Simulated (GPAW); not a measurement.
The system is BN.

```
N B
1.0
     2.55394    0.00000    0.00000
    -1.27697    2.21178    0.00000
     0.00000    0.00000    4.22685
N B
2 2
Cartesian
  0.0000 1.4745 0.5295
  1.2770 0.7373 2.6430
  0.0000 1.4745 2.1123
  1.2770 0.7373 4.2257
```

Measurements of this composition are mostly on another form, of space group No. 194.

- Program: GPAW 26.7.0
- Task: relaxation of cell and atoms
- Functional: PBEsol
- Dispersion: D3(BJ)
- Potentials or basis: PAW data sets generated in the run's folder for this functional
- Cutoff: 800 eV
- Basis: pw
- k mesh: 9 × 9 × 5
- Occupations: fermi-dirac, width 0.05 eV
- Spin: no spin polarisation

At the start: pressure -11.0 GPa; volume 5.97 Å³/atom.

**Question.** Where does the relaxation end?

**Answer.** Over 4 steps the energy falls by 4.5 meV/atom and the volume is 5.80 Å³/atom (-2.9 %); space group P6_3mc (No. 186, to 0.05 Å).

Step by step:
```
step  energy change (eV)  largest force (eV/Å)  pressure (GPa)  volume (Å³)
   1              0.0000                0.0116          -10.99        23.88
   2             -0.0059                0.0007           -9.41        23.77
   3             -0.0181                0.0219            0.20        23.18
   4             -0.0182                0.0068           -0.01        23.19
```

Final structure:
```
CELL_PARAMETERS angstrom
2.52965 0.00000 0.00000
-1.26483 2.19074 0.00000
0.00000 0.00000 4.18456
ATOMIC_POSITIONS crystal
N 0.33333 0.66667 0.12530
N 0.66667 0.33333 0.62530
B 0.33333 0.66667 0.49971
B 0.66667 0.33333 0.99971
```

Caveat: the real-space grid changes only in steps as the cell moves.

Time and hardware: the PBEsol+D3(BJ) cell relaxation behind this (4 atoms in its input) needed 3.1 min (wall time) on one thread of Intel Xeon at 2.5 GHz (Skylake/Cascade Lake). The host was shared, so the time is rough.
